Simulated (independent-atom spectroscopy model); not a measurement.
## TaNi₂Te₃: calculated X-ray and electron spectroscopy data

Density 7.923 g/cm³ (from a DFT-relaxed cell); formula mass 681 g/mol; mass fractions Ta 26.6 %, Ni 17.2 %, Te 56.2 %.

**Photoelectron survey.** Simulated survey. Each area is atoms × Dirac-Hartree-Slater cross section × dipole angular factor (unpolarised light) × TPP-2M mean free path, with flat transmission and tabulated elemental binding energies, so there are no chemical shifts. The TPP-2M gap parameter is set to 0, which shortens the paths if the solid is an insulator. At this photon energy non-dipole terms are ignored and TPP-2M is extrapolated. Listed are full shells bound by more than 14 eV, with kinetic energy above 150 eV and area above 1 % of the strongest (a doublet is listed only if both partners pass the cuts on binding and kinetic energy, and then whole if its stronger partner passes 1 %); Auger lines and the 2s levels of N, O and F are left out, and shallow levels are bands in real solids.

Conditions: photon energy 9251.7 eV, 90° between source and analyser.

```tsv
binding energy (eV)	assignment	relative intensity
32.7	Ta 5p3/2	1.1
42.2	Ta 5p1/2	0.66
103.3	Te 4p	7.8
110.8	Ni 3s	2.0
169.4	Te 4s	4.8
226.4	Ta 4d5/2	3.5
237.9	Ta 4d3/2	2.7
400.9	Ta 4p3/2	7.4
463.4	Ta 4p1/2	4.3
563.4	Ta 4s	4.4
573.0	Te 3d5/2	5.6
583.4	Te 3d3/2	4.1
820.8	Te 3p3/2	24.6
852.7	Ni 2p3/2	4.7
870.0	Ni 2p1/2	2.6
870.8	Te 3p1/2	14.1
1006.0	Te 3s	20.8
1008.6	Ni 2s	12.5
1735.0	Ta 3d5/2	15.6
1793.0	Ta 3d3/2	12.0
2194.0	Ta 3p3/2	27.6
2469.0	Ta 3p1/2	15.3
2708.0	Ta 3s	13.4
4341.0	Te 2p3/2	100.0
4612.0	Te 2p1/2	55.5
4939.0	Te 2s	58.8
8333.0	Ni 1s	29.9
```

**Electron-excited X-ray lines.** Simulated for a thin foil from relativistic binary-encounter-Bethe cross sections with tabulated yields, Coster-Kronig feeding and branching; no absorption or detector response. Only a fixed set of main lines is modelled (Kα, Kβ; from Sc Lℓ, Lη, Lα, Lβ1-4,6,15, Lγ1-3; from Gd Mα and Mβ, which are rough), and Siegbahn partners within 80 eV are merged at their weighted mean. Lines under 0.5 % are left out.

Conditions: 200 keV beam, spectrum up to 20 keV.

| energy (keV) | assignment | relative intensity |
| --- | --- | --- |
| 0.743 | Ni Lℓ | 4.9 |
| 0.760 | Ni Lη | 1.2 |
| 0.851 | Ni Lα1,2 | 66.1 |
| 0.868 | Ni Lβ1 | 18.2 |
| 0.940 | Ni Lβ3,4 | 3.5 |
| 1.709 | Ta Mα1,2 | 63.4 |
| 1.766 | Ta Mβ | 19.9 |
| 3.335 | Te Lℓ | 3.8 |
| 3.606 | Te Lη | 1.3 |
| 3.768 | Te Lα1,2 | 100.0 |
| 4.029 | Te Lβ1 | 45.1 |
| 4.101 | Te Lβ3,4 | 18.5 |
| 4.173 | Te Lβ6 | 0.79 |
| 4.302 | Te Lβ2,15 | 13.3 |
| 4.572 | Te Lγ1 | 6.1 |
| 4.829 | Te Lγ2,3 | 3.9 |
| 7.173 | Ta Lℓ | 1.6 |
| 7.472 | Ni Kα1,2 | 70.8 |
| 8.140 | Ta Lα1,2 | 35.0 |
| 8.265 | Ni Kβ1,3 | 9.6 |
| 9.213 | Ta Lβ4 | 2.8 |
| 9.343 | Ta Lβ1 | 14.7 |
| 9.488 | Ta Lβ3 | 3.5 |
| 9.651 | Ta Lβ2,15 | 6.1 |
| 10.895 | Ta Lγ1 | 2.7 |
| 11.251 | Ta Lγ2,3 | 1.6 |

**Photon attenuation.** Calculated by the mixture rule from the Elam, Ravel and Sieber tables (narrow beam).

```csv
hν (keV),μ/ρ (cm²/g),half-value layer (mm),photo (%),coherent (%),incoherent (%)
10,183.6,0.00477,98.4,1.6,0.0
30,12.02,0.0728,92.8,6.4,0.8
40,15.12,0.0579,96.0,3.3,0.7
44.1,11.69,0.0748,95.4,3.7,0.9
53.6,6.968,0.126,93.8,4.6,1.6
100,2.231,0.392,90.0,5.0,5.0
116,1.528,0.573,87.3,5.6,7.1
200,0.4219,2.07,69.3,7.6,23.1
300,0.1979,4.42,48.7,7.6,43.7
511,0.1012,8.65,24.2,5.4,70.5
```

**X-ray fluorescence.** Simulated primary fluorescence of a thick homogeneous sample (Sherman equation, xraylib cascade cross sections); no secondary enhancement or detector response. Only a fixed set of main lines is modelled (Kα, Kβ; from Sc Lℓ, Lη, Lα, Lβ1-4,6,15, Lγ1-3; from Gd Mα and Mβ, which are rough), and Siegbahn partners within 80 eV are merged at their weighted mean. Lines under 1 keV or 0.3 % are left out.

Conditions: 12 keV photons, incidence 90°, take-off 30° from the surface.

| energy (keV) | assignment | relative intensity | depth (μm) |
| --- | --- | --- | --- |
| 1.709 | Ta Mα1,2 | 1.7 | 0.26 |
| 1.766 | Ta Mβ | 0.56 | 0.25 |
| 3.768 | Te Lα1,2 | 9.8 | 1.0 |
| 4.029 | Te Lβ1 | 6.4 | 1.2 |
| 4.101 | Te Lβ3,4 | 3.6 | 1.2 |
| 4.302 | Te Lβ2,15 | 1.7 | 1.3 |
| 4.572 | Te Lγ1 | 0.69 | 0.92 |
| 4.829 | Te Lγ2,3 | 0.53 | 0.86 |
| 7.173 | Ta Lℓ | 3.3 | 1.9 |
| 7.472 | Ni Kα1,2 | 100.0 | 2.0 |
| 8.140 | Ta Lα1,2 | 92.2 | 2.4 |
| 8.265 | Ni Kβ1,3 | 16.5 | 2.5 |
| 8.428 | Ta Lη | 1.3 | 2.1 |
| 9.213 | Ta Lβ4 | 7.0 | 2.5 |
| 9.316 | Ta Lβ6 | 1.1 | 2.6 |
| 9.343 | Ta Lβ1 | 60.2 | 2.6 |
| 9.488 | Ta Lβ3 | 9.4 | 2.7 |
| 9.651 | Ta Lβ2,15 | 18.7 | 2.8 |
| 10.895 | Ta Lγ1 | 12.4 | 2.9 |
| 11.251 | Ta Lγ2,3 | 4.5 | 2.9 |

The depth is the 1/e sampling depth of each line in this geometry.
